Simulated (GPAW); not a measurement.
KNbO3: single point with TASK+U

The system is KNbO3.

```xyz
5
Lattice="4.0292 0.0000 0.0000 0.0000 4.0292 0.0000 0.0000 0.0000 4.0292" Properties=species:S:1:pos:R:3 pbc="T T T"
Nb    2.0146    2.0146    2.0146
K     0.0000    0.0000    0.0000
O     2.0146    2.0146    0.0000
O     0.0000    2.0146    2.0146
O     2.0146    0.0000    2.0146
```

Measurements of this composition are mostly on another form, of space group No. 38.

```json
{
  "Program": "GPAW 26.7.0",
  "Task": "single point",
  "Functional": "TASK",
  "Potentials or basis": "GPAW PAW data sets (gpaw-data 1.2.1)",
  "Cutoff": "800 eV",
  "Basis": "pw",
  "k mesh": "6 × 6 × 6",
  "Occupations": "fermi-dirac, width 0.05 eV",
  "Spin": "collinear spin, ferromagnetic start",
  "Starting moments": "[0.5, 0.0, 0.0, 0.0, 0.0] μB",
  "Hubbard terms": "Nb d U = 3.5 eV",
  "U projector left unscaled": "no",
  "Maxiter": "150"
}
```

| Quantity | Value |
| --- | --- |
| Pressure | 8.2 GPa |
| Band gap on the k mesh | 3.03 eV, indirect (least direct gap 3.76 eV) |
| Net moment | 0.00 μB per cell |

Levels at points of the mesh, in eV from the valence-band top:
Spin up:
| k point | band 16 | band 17 | band 18 | band 19 | band 20 | band 21 | band 22 | band 23 | band 24 | band 25 |
| --- | --- | --- | --- | --- | --- | --- | --- | --- | --- | --- |
| (0.00, 0.00, 0.00) | -1.11 | -1.11 | -0.73 | -0.73 | -0.73 | 3.03 | 3.03 | 3.03 | 5.63 | 5.63 |
| (0.50, 0.00, 0.00) | -2.26 | -2.00 | -1.46 | -0.93 | -0.93 | 3.14 | 5.44 | 5.44 | 5.64 | 8.84 |
| (0.50, 0.50, 0.00) | -2.59 | -1.68 | -1.44 | -1.44 | -0.03 | 5.47 | 5.47 | 6.63 | 7.16 | 11.59 |
| (0.50, 0.50, 0.50) | -3.78 | -3.78 | 0.00 | 0.00 | 0.00 | 6.71 | 6.71 | 6.71 | 10.93 | 10.93 |
Spin down:
| k point | band 17 | band 18 | band 19 | band 20 | band 21 | band 22 | band 23 | band 24 |
| --- | --- | --- | --- | --- | --- | --- | --- | --- |
| (0.00, 0.00, 0.00) | -1.11 | -0.73 | -0.73 | -0.73 | 3.03 | 3.03 | 3.03 | 5.63 |
| (0.50, 0.00, 0.00) | -2.00 | -1.46 | -0.93 | -0.93 | 3.14 | 5.44 | 5.44 | 5.64 |
| (0.50, 0.50, 0.00) | -1.68 | -1.44 | -1.44 | -0.03 | 5.47 | 5.47 | 6.63 | 7.16 |
| (0.50, 0.50, 0.50) | -3.78 | 0.00 | 0.00 | 0.00 | 6.71 | 6.71 | 6.71 | 10.93 |

It took 6.1 min on 1 thread of Arm Neoverse V1, on a shared host, peak memory 0.43 GiB.

Caveat: the PAW data sets were made with another functional, which shifts forces and pressure a little. The state reached can hang on the start; a lower one may exist.
